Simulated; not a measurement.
Bicrystals of relaxed bulk BeTe (F-43m, 22.02 Å³/atom, gap on the mesh 1.84 eV): one grain is mirrored in the boundary plane and shifted (fractions of the plane's cell), where said the two species change places in it, close atoms are joined, tilt boundaries are opened by 0.15 Å, then atoms and the cell's height are relaxed. Energies are the mean of the cell's two boundaries over the bulk on a matched mesh; other shifts may lie lower.

All numbers below come from DFT PBEsol, scalar-relativistic, plane waves, PAW.

Cutoff 420 eV; k points 12×12×1 on the computed 24-atom cell (Γ-centred); Gaussian smearing, width 0.05 eV; no spin polarisation.

Start (Σ3 (111), mirror between the next planes, shift [0, 0], species swapped):

```xyz
24
Lattice="3.9638 0.0000 0.0000 -1.9819 3.4328 0.0000 0.0000 0.0000 38.8376" Properties=species:S:1:pos:R:3 pbc="T T T"
Te    1.9819    1.1443    2.0260
Be    0.0000    2.2885    1.2169
Be    1.9819    1.1443    4.4534
Te    0.0000    0.0000    5.2625
Be    1.9819    3.4328    7.6898
Te    1.9819    1.1443   11.7354
Te    0.0000    2.2885    8.4990
Be    0.0000    2.2885   10.9263
Be    1.9819    1.1443   14.1628
Te    3.9638    0.0000   14.9719
Be    1.9819    3.4328   17.3993
Te    0.0000    2.2885   18.2084
Be    1.9819    1.1443   36.8116
Te    0.0000    2.2885   37.6207
Te    1.9819    1.1443   34.3842
Be    0.0000    0.0000   33.5751
Te    1.9819    3.4328   31.1478
Be    1.9819    1.1443   27.1022
Be    0.0000    2.2885   30.3386
Te    0.0000    2.2885   27.9113
Te    1.9819    1.1443   24.6748
Be    3.9638    0.0000   23.8657
Te    1.9819    3.4328   21.4384
Be    0.0000    2.2885   20.6292
```

**Question.** What does the relaxation give?

**Answer.** The free energy falls by 0 meV/atom.

| Quantity | Value |
| --- | --- |
| boundary energy (mJ/m²) | 5 |
| excess width (Å) | 0.01 |
| gap on the mesh (eV) | 1.94 |

Relaxed structure:
```yaml
crystal:
  lattice:
    - [3.96385, 0.00000, 0.00000]
    - [-1.98192, 3.43279, 0.00000]
    - [0.00000, 0.00000, 38.85858]
  atoms:
    - { symbol: Te, position: [0.66667, 0.33333, 0.05229] }
    - { symbol: Be, position: [0.33333, 0.66667, 0.03139] }
    - { symbol: Be, position: [0.66667, 0.33333, 0.11472] }
    - { symbol: Te, position: [0.00000, 0.00000, 0.13553] }
    - { symbol: Be, position: [0.00000, 0.00000, 0.19798] }
    - { symbol: Te, position: [0.66667, 0.33333, 0.30207] }
    - { symbol: Te, position: [0.33333, 0.66667, 0.21880] }
    - { symbol: Be, position: [0.33333, 0.66667, 0.28125] }
    - { symbol: Be, position: [0.66667, 0.33333, 0.36451] }
    - { symbol: Te, position: [0.00000, 0.00000, 0.38532] }
    - { symbol: Be, position: [0.00000, 0.00000, 0.44769] }
    - { symbol: Te, position: [0.33333, 0.66667, 0.46860] }
    - { symbol: Be, position: [0.66667, 0.33333, 0.94767] }
    - { symbol: Te, position: [0.33333, 0.66667, 0.96859] }
    - { symbol: Te, position: [0.66667, 0.33333, 0.88529] }
    - { symbol: Be, position: [0.00000, 0.00000, 0.86448] }
    - { symbol: Te, position: [0.00000, 0.00000, 0.80203] }
    - { symbol: Be, position: [0.66667, 0.33333, 0.69795] }
    - { symbol: Be, position: [0.33333, 0.66667, 0.78121] }
    - { symbol: Te, position: [0.33333, 0.66667, 0.71876] }
    - { symbol: Te, position: [0.66667, 0.33333, 0.63550] }
    - { symbol: Be, position: [0.00000, 0.00000, 0.61470] }
    - { symbol: Te, position: [0.00000, 0.00000, 0.55228] }
    - { symbol: Be, position: [0.33333, 0.66667, 0.53139] }
```

Spin-orbit coupling is left out, which matters for the bands of heavy elements.

It took 8.1 min on 2 threads of Arm Neoverse V2 (shared host), peak memory 1.6 GiB.